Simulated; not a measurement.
InTe:

```xyz
2
Lattice="0.0000 3.0800 3.0800 3.0800 0.0000 3.0800 3.0800 3.0800 0.0000" Properties=species:S:1:pos:R:3 pbc="T T T"
Te    3.0800    3.0800    3.0800
In    0.0000    0.0000    0.0000
```

A run of the program on this cell left the log below. Logs are shortened: lines on timing, memory, paths and dates and some standing lists are left out, and cuts for length are marked.

```text
Warning: RAYON_NUM_THREADS=1 ignored (pool sized by the plan → 1); use --threads N
Engine: dft, x86_64-unknown-linux-gnu
Pseudopotentials: kind: paw
Pseudopotential: Te, paw, valence charge 16, recommended cutoff 420 eV (normal), Te.paw
Pseudopotential: In, paw, valence charge 13, recommended cutoff 420 eV (normal), In.paw
Functional definition: PBE
  parameter kappa = 0.804
  parameter beta = 0.06672455060314922
  exchange = pbe_x(kappa = kappa, mu = beta*pi^2/3)
  correlation = pbe_c(beta = beta)
Crystal: 2 atoms, lattice volume = 58.436 Å³
Basis set: ecut = 420 eV, 1139 PW (Γ), exchange–correlation on 60×60×60 points (8 copies of the dense FFT grid, shifted against one another)
Bands: 19, of which v1, the nominal top of the filled ones, is band 15 counted from 1 (14 counted from 0)
Symmetry: 48 space group operations
Space group: Fm-3m (ITA 225), of the structure as read, at distance tolerance 3.9e-5 Å
k-points: 29 of 512
Non-local potential: Te, projectors of the file, l = 0: 2, l = 1: 2, l = 2: 2, l = 3: 2
Non-local potential: In, projectors of the file, l = 0: 2, l = 1: 2, l = 2: 2, l = 3: 2
PAW form: soft (Blöchl's): semilocal exchange-correlation on the pseudo side does not see the compensation charge
PAW one-centre angular grid: Te, 590 points (default); XC on 64 Gauss nodes
PAW one-centre angular grid: In, 590 points (default); XC on 64 Gauss nodes
Initial density: superposition of atomic densities (neutral atoms: chi_scale 0, normalization atom), corrected by the library's trained network
Initial wavefunctions: pseudopotential atomic-orbital guess
Functional: x = pbe(κ = 0.804, μ = 0.2195149727645171), c = pbe(β = 0.06672455060314922)
SCF iter   1: F=—  HF=-12578.353198 eV  |F-HF|=—  |Δ(HF+E_count)|=         —  Δρ=8.90e-4  dr2=4.08e-4  ethr=1.77e-3  ⟨swp⟩=6.2  Hψ=2874  notcnv=0
preconditioner: auto → Kerker (q_TF=auto, 2.428 Å⁻¹)  [metal: Δε(μ)=0.113 eV  Ē_g=14.381 eV  σ=0.050 eV  W_gap=0.49  n_scr=14 (ndim 8)  ℏωp=21.2 eV  f_vac=0.009  D(μ)=1.36/eV (n_scr^D=14)]
SCF iter   2: F=—  HF=-12578.351796 eV  |F-HF|=—  |Δ(HF+E_count)|=   1.40e-3  Δρ=5.94e-4  dr2=3.24e-4  ethr=1.41e-6  ⟨swp⟩=2.2  Hψ=1227  notcnv=0
SCF iter   3: F=—  HF=-12578.351836 eV  |F-HF|=—  |Δ(HF+E_count)|=   3.98e-5  Δρ=2.98e-4  dr2=8.51e-5  ethr=1.12e-6  ⟨swp⟩=2.4  Hψ=839  notcnv=0
SCF iter   4: F=—  HF=-12578.351877 eV  |F-HF|=—  |Δ(HF+E_count)|=   4.09e-5  Δρ=1.71e-4  dr2=1.22e-5  ethr=2.94e-7  ⟨swp⟩=3.0  Hψ=873  notcnv=0
SCF iter   5: F=—  HF=-12578.351874 eV  |F-HF|=—  |Δ(HF+E_count)|=   2.48e-6  Δρ=6.40e-5  dr2=1.86e-6  ethr=4.21e-8  ⟨swp⟩=2.5  Hψ=951  notcnv=0
SCF iter   6: F=-12578.351874 eV  HF=-12578.351874 eV  |F-HF|=6.29e-9  |Δ(HF+E_count)|=   9.34e-8  Δρ=8.47e-6  dr2=4.78e-8  ethr=3.45e-10  ⟨swp⟩=8.1  Hψ=3964  notcnv=0
SCF 1 converged in 6 iterations: F = -12578.351874 eV  dr2 = 4.78e-8
  greatest PAW one-centre occupation: 0.998 electrons in one spin orbital (limit 2), on the Te atom at site 0 (counted from 0), in its partial waves of l = 2
SCF converged after 6 iterations
Free energy (F): -12578.351874 eV
Harris-Foulkes:  -12578.351874 eV  (|F-HF|=6.29e-9)
Internal energy: -12578.340972 eV  (E = F + TS)
E sigma→0 (E₀):  -12578.346423 eV
Entropy (-TS):   -0.010902 eV (-5.451 meV/atom)
Fermi energy:    10.014116 eV
--- Per-component energies (eV) ---
  E_band       = -276.658162
  E_kinetic    = 422.844798
  E_local      = -2317.878734  (includes V_loc(G=0)·N_el)
  E_nonlocal   = 56.699962
  E_hartree    = 1223.353526
  E_xc         = -340.348347
  E_vxc        = -204.293034  (∫ρ·V_xc dr)
  E_paw        = -8815.671110  (= ΣΔE_a)
  E_vpaw       = -680.735756  (= ΣTr[D̂ρ^β])
  E_aug_tail   = -0.000139  (compensation charges beyond the density's cutoff)
  E_ewald      = -2807.340929
  E_smearing   = -0.010902  (= −TS)
  E_closure    = -0.000000  (closes the sum)
  Σ components = -12578.351874   (vs F -12578.351874, Δ=0.00e0)
--- Forces (eV/Å), atoms counted from 1 ---
  atom   1  Te     0.00000000    -0.00000000     0.00000000
  atom   2  In    -0.00000000     0.00000000     0.00000000
  max |Σ_I F_I| component: 4.02e-29 eV/Å
--- Stress (GPa, compression-positive) ---
        3.023661       0.000000      -0.000000
       -0.000000       3.023661      -0.000000
        0.000000       0.000000       3.023661
  P = ⅓ Tr σ = 3.0237 GPa (30.237 kbar)
--- Band table (eV; the first three rows and the last of 29) ---
  k-point 0: bands = ["-27.1216", "-27.1216", "-27.1185", "-27.1185", "-27.1185", "-4.8073", "-4.8073", "-4.7856", "-4.7856", "-4.7856", "-2.7164", "7.7002", "8.2753", "8.2753", "8.2753", "15.2336", "15.2336", "15.2336", "15.4781"]
  k-point 1: bands = ["-27.1215", "-27.1215", "-27.1185", "-27.1184", "-27.1184", "-4.8116", "-4.8116", "-4.7857", "-4.7823", "-4.7823", "-2.5874", "6.2761", "8.2955", "8.2955", "9.5148", "14.1911", "14.3234", "14.3234", "15.5874"]
  k-point 2: bands = ["-27.1214", "-27.1214", "-27.1183", "-27.1181", "-27.1181", "-4.8234", "-4.8234", "-4.7861", "-4.7726", "-4.7726", "-2.2313", "4.6815", "8.3642", "8.3642", "10.5057", "13.0889", "13.0969", "13.0969", "15.9533"]
  k-point 28: bands = ["-27.1218", "-27.1210", "-27.1179", "-27.1179", "-27.1168", "-4.9483", "-4.8168", "-4.7756", "-4.7756", "-4.7434", "-0.9400", "4.4145", "5.4682", "5.4682", "10.2411", "12.4984", "15.2290", "15.2290", "18.0635"]
```

Question: What input gives this log?

Answer: Single point with PBE, no spin polarisation. The files as run (others can give the same):

input.yaml
```yaml
crystal:
  lattice:
    - [0.0, 3.08, 3.08]
    - [3.08, 0.0, 3.08]
    - [3.08, 3.08, 0.0]
  atoms:
    - { symbol: Te, position: [0.5, 0.5, 0.5] }
    - { symbol: In, position: [0.0, 0.0, 0.0] }
hamiltonian:
  xc: pbe
  pseudopotentials: { kind: paw }
kpoints:
  mp_grid: { grid: [8, 8, 8] }
scf:
  occupations: { method: fermi_dirac, width: 0.05 }
output:
  forces: true
  stress: true
  eigenvalues: true
  write_density: true
  write_potential: true
  elf: true
  volumetric_format: npy
```

Potentials or basis: built-in PAW.
The run is started by
```sh
$ dft run input.yaml --threads 1 --pin off --max-ram 2560MiB --backend cpu --events-out ev --progress --plain --runs-dir out
```

Timing: a run of the PBE single point behind this (2 atoms in its input) took 2.5 s (wall time) on one thread of Intel Xeon at 2.3 GHz, with a peak memory of 0.36 GiB. The host was shared with other jobs. The program was a development build.
